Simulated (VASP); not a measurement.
A run of VASP 6.6.1 is set up as follows.

The input INCAR:

```
SYSTEM = SnAu
PREC = Accurate
ENCUT = 600
EDIFF = 1E-7
ISMEAR = 1
SIGMA = 0.1
LREAL = .False.
LASPH = .True.
NELM = 80
ALGO = Normal
ISIF = 3
LWAVE = .False.
LCHARG = .False.
GGA = PS
IBRION = 2
NSW = 90
EDIFFG = -0.005
KPAR = 4
```

The input KPOINTS:

```
Automatic mesh
0
Gamma
  12 12 7
  0 0 0
```

Contents of POSCAR:

```
SnAu                                    
1.0
    4.3282959393      0.0000000000      0.0000000000
   -2.1641479697      3.7484142385      0.0000000000
   -0.0000000000     -0.0000000000      5.5630062730
  Sn              Au            
     2     2
Direct
     0.3333333332999970    0.6666666667000030    0.2500000000000000
     0.6666666667000030    0.3333333332999970    0.7500000000000000
     1.0000000000000000    0.0000000000000000    0.0000000000000000
     1.0000000000000000    0.0000000000000000    0.5000000000000000
```

Potentials or basis: VASP PAW PBE potentials, release 64 (Sn_d, Au).

Command:

```bash
$ cat potpaw_PBE.64/Sn_d/POTCAR potpaw_PBE.64/Au/POTCAR > POTCAR
$ mpirun -np 4 vasp_std > vasp.out
```

Estimate the band gap on the k mesh.

none (metal or under the smearing width).

Final structure:
```
Sn Au
1.0
     4.32830    0.00000    0.00000
    -2.16415    3.74841    0.00000
     0.00000    0.00000    5.56301
Sn Au
2 2
Cartesian
  0.0000 2.4989 1.3908
  2.1641 1.2495 4.1723
  0.0000 0.0000 0.0000
  0.0000 0.0000 2.7815
```

Caveat: the relaxation stopped at its first step, so nothing moved. Spin-orbit coupling is left out, which matters for the levels of Au.

Cost: the PBEsol cell relaxation behind this (4 atoms in its input) took 26 s of wall time on 4 MPI ranks of Intel Xeon 6975P-C (Granite Rapids). The host was shared with other jobs.
